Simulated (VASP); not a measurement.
The system is TaO2.

```xyz
6
Lattice="5.0071 0.0000 0.0000 0.0000 5.0071 0.0000 0.0000 0.0000 2.8761" Properties=species:S:1:pos:R:3 pbc="T T T"
Ta    0.0000    0.0000    1.4381
Ta    2.5036    2.5036    0.0000
O     3.5787    1.4284    1.4381
O     1.4284    3.5787    1.4381
O     1.0752    1.0752    0.0000
O     3.9320    3.9320    0.0000
```

The cell comes from a database or a generator and needn't be the stable form of this composition.

* Program: VASP 6.6.1
* Task: relaxation of cell and atoms
* Functional: PBEsol
* Potentials or basis: VASP PAW PBE potentials, release 64 (Ta_pv, O)
* Cutoff: 600 eV
* k mesh: 8 × 8 × 12
* Occupations: gaussian, width 0.1 eV
* Spin: no spin polarisation

At the start: pressure -7.8 GPa; volume 12.02 Å³/atom.

How do energy, volume and symmetry change on relaxing?

Over 10 steps the energy falls by 9.4 meV/atom and the volume is 11.67 Å³/atom (-2.9 %); space group P4_2/mnm (No. 136, to 0.05 Å).

The path:
| step | energy change (eV) | largest force (eV/Å) | pressure (GPa) | volume (Å³) |
| --- | --- | --- | --- | --- |
| 1 | 0.0000 | 0.1879 | -7.81 | 72.11 |
| 2 | 0.1486 | 0.2019 | 17.85 | 66.16 |
| 3 | -0.0549 | 0.0817 | -0.07 | 70.00 |
| 4 | -0.0549 | 0.0792 | 0.10 | 69.96 |
| 5 | -0.0556 | 0.0261 | 0.06 | 69.99 |
| 6 | -0.0558 | 0.0087 | 0.04 | 70.01 |
| 7 | -0.0561 | 0.0007 | -0.11 | 70.05 |
| 8 | -0.0561 | 0.0017 | -0.13 | 70.05 |
| 9 | -0.0561 | 0.0010 | 0.23 | 69.97 |
| 10 | -0.0561 | 0.0008 | 0.00 | 70.02 |

Final structure:
```
CELL_PARAMETERS angstrom
4.95233 0.00000 0.00000
0.00000 4.95233 0.00000
0.00000 0.00000 2.85502
ATOMIC_POSITIONS crystal
Ta 0.00000 0.00000 0.50000
Ta 0.50000 0.50000 0.00000
O 0.71329 0.28671 0.50000
O 0.28671 0.71329 0.50000
O 0.21329 0.21329 0.00000
O 0.78671 0.78671 0.00000
```

Caveat: the PAW data sets were made with another functional, which shifts forces and pressure a little.

The PBEsol cell relaxation behind this (6 atoms in its input) took 19 min of wall time on one MPI rank of AMD EPYC 9R14 (Zen 4). Launch command: `mpirun -np 1 vasp_std > vasp.out`. The host was shared with other jobs.
